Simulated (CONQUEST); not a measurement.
Runs of CONQUEST 1.3 on Pb. The structure is cubic, space group Fm-3m (No. 225). Conventional cell: a = 4.950 Å, b = 4.950 Å, c = 4.950 Å, α = 90.00°, β = 90.00°, γ = 90.00°. Pb (site symmetry m-3m) has 12 Pb at 3.50 Å as nearest neighbours. 

```csv
task,level,potentials or basis,spin,fixed moment (μB),cell,k mesh,smearing,other keys,gap on the mesh (eV),pressure (GPa),moment (μB),largest force (eV/Å)
single point,PBE,"PseudoDojo NC PBE, DZP, multi-site functions of range 8 bohr, grid cutoff 120 Ha",off,-,"atoms of the box moved at random, drawn with an rms of 0.05 Å",6 × 6 × 5,methfessel-paxton of order 2 0.1 eV,-,none,4.9,-,0.05
band structure,LDA,"PseudoDojo NC LDA, DZP, grid cutoff 80 Ha","collinear, ferromagnetic start",2,as given,6 × 6 × 4,fermi-dirac 0.05 eV,-,-,-,2.00,-
density of states,PBEsol,"PseudoDojo NC PBEsol, DZ, grid cutoff 120 Ha",off,-,"atoms of the box moved at random, drawn with an rms of 0.05 Å",6 × 6 × 4,fermi-dirac 0.1 eV,-,none,-,-,-
density of states,PBEint,"PseudoDojo NC PBEsol, DZ, grid cutoff 120 Ha",off,-,as given,6 × 6 × 4,fermi-dirac 0.1 eV,-,none,-,-,-
single point,PBE,"PseudoDojo NC PBE, DZP, grid cutoff 80 Ha",off,-,"atoms of the box moved at random, drawn with an rms of 0.05 Å",8 × 8 × 6,fermi-dirac 0.05 eV,-,none,3.1,-,0.04
single point,LDA,"PseudoDojo NC LDA, DZP, grid cutoff 80 Ha","collinear, ferromagnetic start",2,as given,6 × 6 × 4,fermi-dirac 0.05 eV,-,-,2.5,2.00,-
single point,PBE,"PseudoDojo NC PBE, DZP, grid cutoff 200 Ha",off,-,"atoms of the box moved at random, drawn with an rms of 0.05 Å",8 × 8 × 6,fermi-dirac 0.05 eV,-,none,3.3,-,0.24
single point,LDA-VWN,"PseudoDojo NC LDA, DZ, grid cutoff 100 Ha",off,-,volume scaled by 1.15,6 × 6 × 5,methfessel-paxton of order 1 0.1 eV,SC.MaxPulay = 12,none,(a),-,-
single point,PBE,"PseudoDojo NC PBE, DZP, grid cutoff 150 Ha",off,-,"atoms of the box moved at random, drawn with an rms of 0.05 Å",8 × 8 × 6,fermi-dirac 0.05 eV,-,none,3.2,-,0.16
single point,LDA,"PseudoDojo NC LDA, DZP, grid cutoff 100 Ha","collinear, ferrimagnetic start",-,edges of the box strained at random at fixed volume,7 × 6 × 5,fermi-dirac 0.027 eV,-,none,-0.8,0.00,-
```

Fill in the values left out.

(a) -5.0.

Caveats: the basis of atomic orbitals isn't converged, which shifts pressures, moduli and gaps; the atomic basis is small (some runs); the total moment is fixed, so each spin has its own Fermi level (some runs); the box holds several primitive cells, so bands are folded and the points are those of the box's own zone (some runs); multi-site functions contract the basis, which raises the energy a little and makes forces and stress less exact (some runs); the potentials were made for another functional, which shifts forces and pressure (some runs); the run breaks the cell's symmetry a little (some runs).

A k mesh can miss the band edges, and the runs leave out spin-orbit coupling on Pb.

A gap of «none» marks a metal or a gap under the smearing width.

Time and hardware: 10 timed runs behind this took 3.2 to 64 s of wall time each (median 25 s), on one thread of AMD EPYC 9R45 (Zen 5) or Intel Xeon Platinum 8259CL (Skylake/Cascade Lake). Of these: LDA band structure, 3.2 s; LDA-VWN single point, 6.7 s; LDA single point (2 runs), 25 to 43 s each; PBE single point (4 runs), 24 to 64 s each. Launch command of the longest: `Conquest`. Each time covers all that its run computed. The hosts were shared with other jobs.
